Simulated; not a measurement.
One relaxed cell of ScCuO2 at several levels

A database entry relaxed whole under r2SCAN at zero pressure (P6_3/mmc, No. 194):

```
Sc Cu O
1.0
     3.21858    0.00000    0.00000
    -1.60929    2.78737    0.00000
     0.00000    0.00000   11.34622
Sc Cu O
2 2 4
Direct
  0.00000 0.00000 0.50000
  0.00000 0.00000 0.00000
  0.33333 0.66667 0.25000
  0.66667 0.33333 0.75000
  0.33333 0.66667 0.08956
  0.66667 0.33333 0.58956
  0.33333 0.66667 0.41044
  0.66667 0.33333 0.91044
```

Its volume is 12.72 Å³ an atom, -0.1 % against the entry's 12.74, a measured cell (2002, 290 K).

Single points on this cell with plane-wave PAW DFT (r2SCAN 500 eV, hybrids 420 eV; fermi-dirac occupations of width 0.020 eV; no moments): r2SCAN on a 12×12×4 Γ-centred mesh; HSE06 on a 6×6×2 Γ-centred mesh; PBE0 on a 6×6×2 Γ-centred mesh.

Question: What does each level give for gap and charges?

Answer: The runs give:

| level | gap (eV), or kind | pressure (GPa) | Bader charge of Sc (e) | Bader charge of Cu (e) | Bader charge of O (e) |
| --- | --- | --- | --- | --- | --- |
| r2SCAN | 2.57 | 0.0 | +2.09 | +0.58 | -1.34 |
| HSE06 | 3.66 | 0.8 | +2.15 | +0.58 | -1.36 |
| PBE0 | 4.39 | 0.7 | +2.15 | +0.58 | -1.36 |

Under r2SCAN the gap is 2.57 eV, over mesh and band path. HSE06 moves it by +1.09 eV and PBE0 by +1.82 eV; PBE0 keeps its exact exchange at long range, which widens the gap over HSE06's by 0.73 eV on their common mesh. The charge on Sc goes from +2.09 to +2.15 e under HSE06.

Caveats: the relaxation kept the start's symmetry; HSE06 is read on its mesh and at the zone's corners, PBE0 on its mesh alone; hybrid pressures are good to a few tenths of a GPa; pressure is positive in compression.

Run times: 4 timed runs behind this (inputs of 8 atoms) needed 27 s to 1.7 min of wall time each, on 2 threads of AMD EPYC 9R45 (Zen 5). Launch command: `dft run input.yaml --threads 2 --pin off --max-ram 5632MiB --backend cpu --events-out ev --progress --plain --runs-dir out`. The hosts were shared, and the program was a development build.
